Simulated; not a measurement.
A run of the program:

The input input.yaml:

```yaml
crystal:
  lattice:
    - [0.0, 2.583, 2.583]
    - [2.583, 0.0, 2.583]
    - [2.583, 2.583, 0.0]
  atoms:
    - { symbol: Sc, position: [0.5, 0.5, 0.5] }
    - { symbol: S, position: [0.0, 0.0, 0.0] }
hamiltonian:
  xc: lda
  pseudopotentials: { kind: paw }
kpoints:
  mp_grid: { grid: [7, 7, 7] }
scf:
  occupations: { method: fermi_dirac, width: 0.05 }
output:
  forces: true
  stress: true
elastic:
  mode: relaxed_ion
  stencil: two_point
```

Potentials or basis: built-in PAW.

Run with:

```bash
$ dft run input.yaml --threads 2 --pin off --max-ram 5632MiB --backend cpu --events-out ev --progress --plain --runs-dir out
```

Hardware: 2 threads of Arm Neoverse V1, with other jobs on the host.

How long does it take, and how much memory?

Run time: 3.5 s on 2 threads of Arm Neoverse V1 (shared host), peak memory 0.33 GiB. Counts: scf iterations 27, plane waves 645, k points 20, bands 13.
